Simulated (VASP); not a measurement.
# FeNi (Tetrataenite) (P4/mmm) in VASP: further runs

One crystal, FeNi (Tetrataenite), is run at these levels: PBE; tasks: single point.

All numbers are computed with VASP 6.6.1; they aren't measurements. Logs are shortened: lines on timing, memory, paths and dates and some standing lists are left out, and cuts for length are marked.

**1. Starting point**

It takes space group P4/mmm (No. 123, tetragonal). Conventional cell: a = 2.533 Å, b = 2.533 Å, c = 3.582 Å, α = 90.00°, β = 90.00°, γ = 90.00°. Ni (site symmetry 4/mmm) is surrounded by 8 Fe at 2.53 Å and 4 Ni at 2.53 Å. Fe (site symmetry 4/mmm) has 8 Ni at 2.53 Å and 4 Fe at 2.53 Å as nearest neighbours.

**2. Single point, PBE, collinear spin, ferromagnetic start**

The input, INCAR:

```
SYSTEM = FeNi
PREC = Low
ENCUT = 460
EDIFF = 1E-6
ISMEAR = 0
SIGMA = 0.15
LREAL = .False.
LASPH = .True.
NELM = 100
ALGO = Normal
ISIF = 2
LWAVE = .False.
LCHARG = .False.
ISPIN = 2
MAGMOM = 1 3
LORBIT = 11
LMAXMIX = 4
GGA = PE
NBANDS = 20
ADDGRID = .False.
```

The input, KPOINTS:

```
Automatic mesh
0
Gamma
  8 8 6
  0 0 0
```

The input, POSCAR:

```
FeNi
1.0
    2.5330000000      0.0000000000      0.0000000000
    0.0000000000      2.5330000000      0.0000000000
    0.0000000000      0.0000000000      3.5820000000
Ni Fe
1 1
Direct
    0.5000000000      0.5000000000      0.5000000000
    0.0000000000      0.0000000000      0.0000000000
```

Potentials or basis: VASP PAW PBE potentials, release 64 (Ni, Fe).

Launch:

```sh
$ cat potpaw_PBE.64/Ni/POTCAR potpaw_PBE.64/Fe/POTCAR > POTCAR
$ mpirun -np 1 vasp_std > vasp.out
```

OUTCAR:

```text
SYSTEM = FeNi
   PREC = Low
   ENCUT = 460
   EDIFF = 1E-6
   ISMEAR = 0
   LREAL = .False.
   LASPH = .True.
   NELM = 100
   ISIF = 2
   ISPIN = 2
   LORBIT = 11
   GGA = PE

 Found     60 irreducible k-points:

 Following reciprocal coordinates:
            Coordinates               Weight
  0.000000  0.000000  0.000000      1.000000
  0.125000  0.000000  0.000000      4.000000
  0.250000  0.000000  0.000000      4.000000
  0.375000  0.000000  0.000000      4.000000
  0.500000  0.000000  0.000000      2.000000
  0.125000  0.125000  0.000000      4.000000
   k-points           NKPTS =     60   k-points in BZ     NKDIM =     60   number of bands    NBANDS=     20
   number of dos      NEDOS =    301   number of ions     NIONS =      2
   total plane-waves  NPLWV =   3920
   dimension x,y,z NGX =    14 NGY =   14 NGZ =   20
   dimension x,y,z NGXF=    14 NGYF=   14 NGZF=   20
   ions per type =               1   1
   NGX,Y,Z   is equivalent  to a cutoff of   9.19,  9.19,  9.28 a.u.
   NGXF,Y,Z  is equivalent  to a cutoff of   9.19,  9.19,  9.28 a.u.
 SYSTEM =  FeNi
   PREC   = low       normal or accurate (medium, high low for compatibility)
   ISTART =      0    job   : 0-new  1-cont  2-samecut
   ICHARG =      2    charge: 1-file 2-atom 10-const
   ISPIN  =      2    spin polarized calculation?
   LNONCOLLINEAR =      F non collinear calculations
   LSORBIT =      F    spin-orbit coupling
   LASPH  =      T    aspherical Exc in radial PAW
   ENCUT  =  460.0 eV  33.81 Ry    5.81 a.u.   4.43  4.43  6.26*2*pi/ulx,y,z
   NELM   =    100;   NELMIN=  2; NELMDL= -5     # of ELM steps
   EDIFF  = 0.1E-05   stopping-criterion for ELM
[... 12 lines left out ...]
   EMIN   =  10.00;   EMAX   =-10.00  energy-range for DOS
   EFERMI =   0.00;   METHOD = LEGACY
   ISMEAR =     0;   SIGMA  =   0.15  broadening in eV -4-tet -1-fermi 0-gaus
   EFERMI_NEDOS =   21; number of points for ismear=-14 and -15
   IALGO  =     38    algorithm
[... 12 lines left out ...]
   LRPA    =     F    only Hartree local field effects (RPA)
 spin polarized calculation
 Gauss-broadening in eV      SIGMA  =   0.15
  energy-cutoff  :      460.00
  volume of cell :       22.98
 maximum number of plane-waves:       537
   NGX =  9   NGY =  9   NGZ = 13

 number of electron      17.9999097 magnetization       3.3501351

 Free energy of the ion-electron system (eV)
  ---------------------------------------------------
  ext. energy  EPLUGINS =         0.00000000
  ---------------------------------------------------
  free energy    TOTEN  =       -13.85964065 eV

  energy without entropy =      -13.84584767  energy(sigma->0) =      -13.85274416

 E-fermi :   7.2996     XC(G=0): -12.9875

 val. band max:        7.2652776974   @ k =   0.3750   0.3750   0.0000
 cond. band min:       7.3400234368   @ k =   0.2500   0.2500   0.1667
 fundamental gap:      0.0747457394
 Fermi energy:         7.2995687555

 spin component 1

 k-point     1 :       0.0000    0.0000    0.0000
  band No.  band energies     occupation
      1      -1.3594      1.00000
      2       2.3584      1.00000
      3       3.0022      1.00000
      4       4.7930      1.00000
      5       4.7930      1.00000
      6       4.8252      1.00000
[... 12 lines left out ...]
     19      33.8684      0.00000
     20      33.9180      0.00000

 k-point     2 :       0.1250    0.0000    0.0000
  band No.  band energies     occupation
      1      -0.9649      1.00000
      2       2.5609      1.00000
      3       3.1461      1.00000
      4       4.6723      1.00000
      5       4.8787      1.00000
      6       4.9262      1.00000
[... 12 lines left out ...]
     19      32.4642      0.00000
     20      32.6422      0.00000
[... 51 lines left out ...]
      3       3.9184      1.00000
      4       4.1191      1.00000
      5       4.3915      1.00000
      6       4.4945      1.00000
[... 12 lines left out ...]
     19      29.9220      0.00000
     20      30.3929      0.00000

 k-point     6 :       0.1250    0.1250    0.0000
  band No.  band energies     occupation
      1      -0.5802      1.00000
      2       2.7418      1.00000
      3       3.3003      1.00000
      4       4.5057      1.00000
      5       5.0043      1.00000
      6       5.0557      1.00000
[... 12 lines left out ...]
     19      30.3086      0.00000
     20      31.2208      0.00000

 [... further k-points ...]

 spin component 2

 k-point     1 :       0.0000    0.0000    0.0000
  band No.  band energies     occupation
      1      -1.2605      1.00000
      2       3.5324      1.00000
      3       4.2208      1.00000
      4       6.0605      1.00000
      5       6.0606      1.00000
      6       6.5045      1.00000
[... 12 lines left out ...]
     19      34.1561      0.00000
     20      34.1648      0.00000

 k-point     2 :       0.1250    0.0000    0.0000
  band No.  band energies     occupation
      1      -0.8645      1.00000
      2       3.7512      1.00000
      3       4.3478      1.00000
      4       5.8905      1.00000
      5       6.1323      1.00000
      6       6.6206      1.00000
[... 12 lines left out ...]
     19      32.8689      0.00000
     20      32.9021      0.00000
[... 51 lines left out ...]
      3       4.9618      1.00000
      4       5.2703      1.00000
      5       5.9888      1.00000
      6       6.1975      1.00000
[... 12 lines left out ...]
     19      30.2986      0.00000
     20      30.5601      0.00000

 k-point     6 :       0.1250    0.1250    0.0000
  band No.  band energies     occupation
      1      -0.4769      1.00000
      2       3.9410      1.00000
      3       4.4918      1.00000
      4       5.7767      1.00000
      5       6.0460      1.00000
      6       6.6630      1.00000
[... 12 lines left out ...]
     19      30.7504      0.00000
     20      31.2495      0.00000

 [... further k-points ...]
[... 5 lines left out ...]
  --------------------------------------------------------------------------------------
  -------------------------------------------------------------------------------------
  Total       -0.2963447     -0.2963447     -0.2686875      0.0000000      0.0000000     -0.0000000
  in kB      -20.6591187    -20.6591187    -18.7310492      0.0000000      0.0000000     -0.0000000
  external PRESSURE =     -20.0164288 kB  Pullay stress =       0.0000000 kB

 VOLUME and BASIS-vectors are now :
 -----------------------------------------------------------------------------
  energy-cutoff  :      460.00
  volume of cell :       22.98
      direct lattice vectors                 reciprocal lattice vectors
     2.533000000  0.000000000  0.000000000     0.394788788  0.000000000  0.000000000
     0.000000000  2.533000000  0.000000000     0.000000000  0.394788788  0.000000000
     0.000000000  0.000000000  3.582000000     0.000000000  0.000000000  0.279173646

 POSITION                                       TOTAL-FORCE (eV/Angst)
 -----------------------------------------------------------------------------------
      1.26650      1.26650      1.79100         0.000000      0.000000      0.000000
      0.00000      0.00000      0.00000         0.000000      0.000000      0.000000
 -----------------------------------------------------------------------------------
    total drift:                                0.000000      0.000000     -0.000000

  FREE ENERGIE OF THE ION-ELECTRON SYSTEM (eV)
  ---------------------------------------------------
  free  energy   TOTEN  =       -13.8596406455 eV

  energy  without entropy=      -13.8458476747  energy(sigma->0) =      -13.85274416

 total charge

# of ion       s       p       d       tot
------------------------------------------
    1        0.508   0.514   8.303   9.325
    2        0.467   0.489   6.169   7.125
--------------------------------------------------
tot          0.974   1.003  14.472  16.449

 magnetization (x)

# of ion       s       p       d       tot
------------------------------------------
    1       -0.027  -0.060   0.743   0.656
    2        0.003  -0.017   2.719   2.704
--------------------------------------------------
tot         -0.025  -0.077   3.462   3.360
```

stdout:

```text
POSCAR found type information on POSCAR NiFe
 POSCAR found :  2 types and       2 ions
 scaLAPACK will be used
 LDA part: xc-table for (Slater+PW92), standard interpolation
 POSCAR, INCAR and KPOINTS ok, starting setup
 FFT: planning ... GRIDC
 FFT: planning ... GRID_SOFT
 FFT: planning ... GRID
 WAVECAR not read
 entering main loop
```

Run time: 20 s. Hardware: 1 thread of Intel Xeon 6975P-C (Granite Rapids), shared host; peak memory 0.13 GiB.

These settings aren't checked as converged: the numbers below hold their error.

Results:

| Quantity | Value |
| --- | --- |
| Free energy | -13.8596 eV |
| Pressure | -2.0 GPa |
| Band gap on the k mesh | none (metal or under the smearing width) |
| Net moment | 3.35 μB per cell |
| Site moments | Ni +0.66; Fe +2.70 μB |
| Valence electrons inside the program's atomic spheres | Ni 9.32; Fe 7.12 |

**3. Single point, PBE, collinear spin, ferromagnetic start**

INCAR is that of step 2.

KPOINTS is that of step 2.

The input, POSCAR:

```
FeNi
1.0
    2.5330000000      0.0000000000      0.0000000000
    0.0000000000      2.5330000000      0.0000000000
    0.0000000000      0.0000000000      3.5820000000
Ni Fe
1 1
Direct
    0.5339710000      0.5117440000      0.5320560000
   -0.0338950000     -0.0032900000      0.0206200000
```

Potentials or basis: VASP PAW PBE potentials, release 64 (Ni, Fe).

Launch:

```sh
$ cat potpaw_PBE.64/Ni/POTCAR potpaw_PBE.64/Fe/POTCAR > POTCAR
$ mpirun -np 1 vasp_std > vasp.out
```

Run time: 40 s. Hardware: 1 thread of Intel Xeon 6975P-C (Granite Rapids), shared host; peak memory 0.21 GiB.

The run converged, but some of its settings lie outside the range that counts as converged, so its numbers aren't taken as properties of the crystal.

What came out:

- Free energy: -13.7857 eV
- Pressure: -0.9 GPa
- Largest force: 0.819 eV/Å
- Band gap on the k mesh: none (metal or under the smearing width)
- Net moment: 3.34 μB per cell
- Site moments: Ni +0.66; Fe +2.69 μB
- Valence electrons inside the program's atomic spheres: Ni 9.34; Fe 7.14

**4. Single point, PBE, collinear spin, ferromagnetic start**

Changes to INCAR since step 3:

```diff
@@ -1,3 +1,3 @@
 SYSTEM = FeNi
-PREC = Low
+PREC = Normal
 ENCUT = 460
```

KPOINTS is that of step 3.

The input, POSCAR:

```
FeNi
1.0
    2.5330000000      0.0000000000      0.0000000000
    0.0000000000      2.5330000000      0.0000000000
    0.0000000000      0.0000000000      3.5820000000
Ni Fe
1 1
Direct
    0.5000000000      0.5000000000      0.5000000000
    0.0000000000      0.0000000000      0.0000000000
```

Launch:

```sh
$ cat potpaw_PBE.64/Ni/POTCAR potpaw_PBE.64/Fe/POTCAR > POTCAR
$ mpirun -np 1 vasp_std > vasp.out
```

It took 14 s on 1 thread of Intel Xeon 6975P-C (Granite Rapids), shared host; peak memory 0.14 GiB.

These settings aren't checked as converged: the numbers below hold their error.

What came out:

* Free energy: -13.8544 eV
* Pressure: -2.5 GPa
* Band gap on the k mesh: none (metal or under the smearing width)
* Net moment: 3.35 μB per cell
* Site moments: Ni +0.66; Fe +2.70 μB
* Valence electrons inside the program's atomic spheres: Ni 9.32; Fe 7.12

**5. Single point, PBE, collinear spin, ferromagnetic start**

INCAR is that of step 4.

KPOINTS is that of step 4.

The input, POSCAR:

```
FeNi
1.0
    2.5330000000      0.0000000000      0.0000000000
    0.0000000000      2.5330000000      0.0000000000
    0.0000000000      0.0000000000      3.5820000000
Ni Fe
1 1
Direct
    0.5339710000      0.5117440000      0.5320560000
   -0.0338950000     -0.0032900000      0.0206200000
```

Launch:

```sh
$ cat potpaw_PBE.64/Ni/POTCAR potpaw_PBE.64/Fe/POTCAR > POTCAR
$ mpirun -np 1 vasp_std > vasp.out
```

It took 42 s on 1 thread of Intel Xeon 6975P-C (Granite Rapids), shared host; peak memory 0.22 GiB.

The run converged, but some of its settings lie outside the range that counts as converged, so its numbers aren't taken as properties of the crystal.

Results:

* Free energy: -13.7818 eV
* Pressure: -1.0 GPa
* Largest force: 0.818 eV/Å
* Band gap on the k mesh: none (metal or under the smearing width)
* Net moment: 3.34 μB per cell
* Site moments: Ni +0.66; Fe +2.69 μB
* Valence electrons inside the program's atomic spheres: Ni 9.34; Fe 7.14

**6. Single point, PBE, collinear spin, ferromagnetic start**

Changes to INCAR since step 5:

```diff
@@ -1,3 +1,3 @@
 SYSTEM = FeNi
-PREC = Normal
+PREC = Accurate
 ENCUT = 460
@@ -6,3 +6,3 @@
 SIGMA = 0.15
-LREAL = .False.
+LREAL = Auto
 LASPH = .True.
```

KPOINTS is that of step 5.

The input, POSCAR:

```
FeNi
1.0
    2.5330000000      0.0000000000      0.0000000000
    0.0000000000      2.5330000000      0.0000000000
    0.0000000000      0.0000000000      3.5820000000
Ni Fe
1 1
Direct
    0.5000000000      0.5000000000      0.5000000000
    0.0000000000      0.0000000000      0.0000000000
```

Potentials or basis: VASP PAW PBE potentials, release 64 (Ni, Fe).

Launch:

```sh
$ cat potpaw_PBE.64/Ni/POTCAR potpaw_PBE.64/Fe/POTCAR > POTCAR
$ mpirun -np 1 vasp_std > vasp.out
```

Run time: 45 s. Hardware: 1 thread of Intel Xeon 6975P-C (Granite Rapids), shared host; peak memory 0.15 GiB.

These settings aren't checked as converged: the numbers below hold their error.

Results:

| Property | Result |
| --- | --- |
| Free energy | -13.8544 eV |
| Pressure | -2.5 GPa |
| Band gap on the k mesh | none (metal or under the smearing width) |
| Net moment | 3.35 μB per cell |
| Site moments | Ni +0.66; Fe +2.70 μB |
| Valence electrons inside the program's atomic spheres | Ni 9.32; Fe 7.12 |

**7. The reference run**

An earlier run on the cell as given: functional PBE; potentials or basis VASP PAW PBE potentials, release 64 (Ni, Fe); cutoff 520 eV; k mesh 10 × 10 × 8; occupations fermi-dirac, width 0.05 eV; collinear spin, ferromagnetic start; starting moments [1.0, 3.0] μB.

- Pressure: -2.6 GPa
- Band gap on the k mesh: none (metal or under the smearing width)
- Net moment: 3.31 μB per cell
- Site moments: Ni +0.64; Fe +2.69 μB
- Valence electrons inside the program's atomic spheres: Ni 9.32; Fe 7.12
